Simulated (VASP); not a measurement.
**TaC: single point with PBE**

The system is TaC.

```xyz
2
Lattice="0.0000 2.2230 2.2230 2.2230 0.0000 2.2230 2.2230 2.2230 0.0000" Properties=species:S:1:pos:R:3 pbc="T T T"
Ta    0.0000    0.0000    0.0000
C     2.2230    2.2230    2.2230
```

```
Program                : VASP 6.6.1
Task                   : single point
Functional             : PBE
Potentials or basis    : VASP PAW PBE potentials, release 54 (Ta_pv, C)
Cutoff                 : 520 eV
k mesh                 : 10 × 10 × 10
Occupations            : gaussian, width 0.02 eV
Spin                   : no spin polarisation
Further INCAR settings : ALGO = Normal; EDIFF = 1.00e-06; NBANDS = 14
```

* Pressure: 7.3 GPa
* Band gap on the k mesh: none (metal or under the smearing width)

Levels at points of the mesh, in eV from the Fermi level:
| k point | band 6 | band 7 | band 8 | band 9 | band 10 | band 11 |
| --- | --- | --- | --- | --- | --- | --- |
| (0.00, 0.00, 0.00) | -1.26 | -1.26 | -0.40 | -0.40 | -0.40 | 0.75 |
| (0.50, 0.00, 0.00) | -5.44 | -5.44 | 2.84 | 2.84 | 3.82 | 5.50 |
| (0.50, 0.50, 0.00) | -4.50 | -1.69 | -1.69 | 2.72 | 4.22 | 4.22 |

Wall time 7.3 s on 1 thread of Intel(R) Xeon(R) 6975P-C (Granite Rapids) (shared host), peak memory 0.14 GiB.

The run has no spin-orbit coupling, so splittings on Ta are missing.
